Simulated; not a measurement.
# Settings compared: SiO2

input.yaml:

```yaml
crystal:
  lattice:
    - [4.79421669, 0.0, 0.0]
    - [-2.39710834, 4.15191239, 0.0]
    - [0.0, 0.0, 5.32847253]
  atoms:
    - { symbol: O, position: [0.409, 0.295, 0.767] }
    - { symbol: O, position: [0.705, 0.114, 0.43367] }
    - { symbol: O, position: [0.886, 0.591, 0.10033] }
    - { symbol: O, position: [0.295, 0.409, 0.233] }
    - { symbol: O, position: [0.114, 0.705, 0.56633] }
    - { symbol: O, position: [0.591, 0.886, 0.89967] }
    - { symbol: Si, position: [0.456, 0.0, 0.6667] }
    - { symbol: Si, position: [0.0, 0.456, 0.33337] }
    - { symbol: Si, position: [0.544, 0.544, 3.0e-05] }
  symmetry: { tolerance: 0.0003 }
kpoints:
  mp_grid: { grid: [4, 4, 4], shift: [0, 0, 0] }
magnetization:
  spin_polarized: false
scf:
  occupations: { method: fermi_dirac }
hamiltonian:
  pseudopotentials: { kind: paw }
  xc: r2scan
basis:
  ecutwfc: 500
output:
  forces: true
  stress: true
  eigenvalues: true
```

Launch command:

```bash
dft run input.yaml --threads 1 --pin off --max-ram 2560MiB --backend cpu --events-out ev --progress --plain --runs-dir out
```

Origin of the cell: a database entry, scaled a little.

The smearing width isn't typed, so it takes its default of 0.1 eV.

Output of this run (shortened):

```
SCF iter   1: F=—  HF=-5339.923147 eV  Δρ=7.54e-3  dr2=6.21e-2  dr2_τ=7.79e-1  defer=3
SCF iter   2: F=—  HF=-5340.171534 eV  Δρ=5.00e-3  dr2=1.97e-2  dr2_τ=1.25e-3  defer=42
SCF iter   3: F=—  HF=-5340.168147 eV  Δρ=5.38e-4  dr2=1.61e-4  dr2_τ=1.36e-4  defer=29
SCF iter   4: F=—  HF=-5340.168228 eV  Δρ=1.97e-4  dr2=1.72e-5  dr2_τ=1.85e-6  defer=29
SCF iter   5: F=—  HF=-5340.168234 eV  Δρ=6.03e-5  dr2=3.85e-6  dr2_τ=1.74e-7  defer=29
SCF iter   6: F=—  HF=-5340.168234 eV  Δρ=1.63e-5  dr2=3.12e-7  dr2_τ=7.06e-9  defer=29
SCF iter   7: F=-5340.168235 eV  HF=-5340.168235 eV  Δρ=1.39e-6  dr2=2.82e-9  dr2_τ=1.93e-10
SCF 1 converged in 7 iterations: F = -5340.168235 eV  dr2 = 2.82e-9
SCF converged after 7 iterations
Free energy (F): -5340.168235 eV
Harris-Foulkes:  -5340.168235 eV  (|F-HF|=2.47e-9)
Internal energy: -5340.168235 eV  (E = F + TS)
E sigma→0 (E₀):  -5340.168235 eV
Fermi energy:    6.267609 eV
--- Per-component energies (eV) ---
  E_band       = -205.342747
  E_kinetic    = 1214.485977
  E_local      = -2759.076314  (includes V_loc(G=0)·N_el)
  E_nonlocal   = 353.520184
  E_hartree    = 984.360860
  E_xc         = -600.811102
  E_vxc        = -794.923022  (∫ρ·V_xc dr)
  E_paw        = -2524.924266  (= ΣΔE_a)
  E_vpaw       = -237.717452  (= ΣTr[D̂ρ^β])
  E_aug_tail   = 0.006585  (compensation charges beyond the density's cutoff)
  E_vtau       = 49.638795  (kinetic-family band-sum trace: ∫τ·v_τ [+ j·A + Jᵃ·Aᵃ] dr)
  E_ewald      = -2007.309213
  E_core_change = -0.420944  (= ΣΔE_core)
  E_smearing   = -0.000000  (= −TS)
  Σ components = -5340.168235   (vs F -5340.168235, Δ=0.00e0)
--- Forces (eV/Å), atoms counted from 1 ---
  atom   1  O      0.292174    -0.499269    -0.099954
  atom   2  O      0.286293     0.502665    -0.099954
[… 2 lines left out …]
  atom   5  O      0.292174     0.499269     0.099954
  atom   6  O      0.286293    -0.502665     0.099954
  atom   7  Si    -0.484752     0.000000    -0.000000
  atom   8  Si     0.242376    -0.419807     0.000000
  atom   9  Si     0.242376     0.419807     0.000000
  max |Σ_I F_I| component: 5.55e-17 eV/Å
--- Stress (GPa, compression-positive) ---
       -1.413916       0.000000      -0.000000
        0.000000      -1.413916      -0.000000
       -0.000000      -0.000000       1.000781
  P = ⅓ Tr σ = -0.6090 GPa (-6.090 kbar)
```

The same input was run again with these changes:

1. `scf.lower_state_search` default → standard; `scf.initial_density.chi_scale` default → 0.1; `scf.occupations.method` fermi_dirac → methfessel_paxton; `scf.occupations.width` default → 0.2
2. `crystal.symmetry` { tolerance: 0.0003 } → { detect: false }
3. `scf.initial_density.chi_scale` default → 0.0; `crystal.symmetry` { tolerance: 0.0003 } → { detect: false }
4. `scf.lower_state_search` default → light

| run | end | SCF iterations | P (GPa) | max force component (eV/Å) | moment (μB) | ΔE(σ→0) (meV/atom) |
| --- | --- | --- | --- | --- | --- | --- |
| base | converged | 7 | -0.61 | 0.578 | – | 0 |
| 1 | converged | 7 | -0.61 | 0.579 | – | 0.00 |
| 2 | converged | 7 | -0.61 | 0.581 | – | 0.00 |
| 3 | converged | 8 | -0.61 | 0.581 | – | 0.00 |
| 4 | converged | 7 | -0.61 | 0.578 | – | 0.00 |

Energies are compared only where functional, datasets, charge and starting cell are the same.

Run 1: wide smearing.

Time of the base run: 5.5 s on 1 thread of Intel(R) Xeon(R) 6975P-C (Granite Rapids), on a shared host, peak memory 0.57 GiB, from the program's own first density.
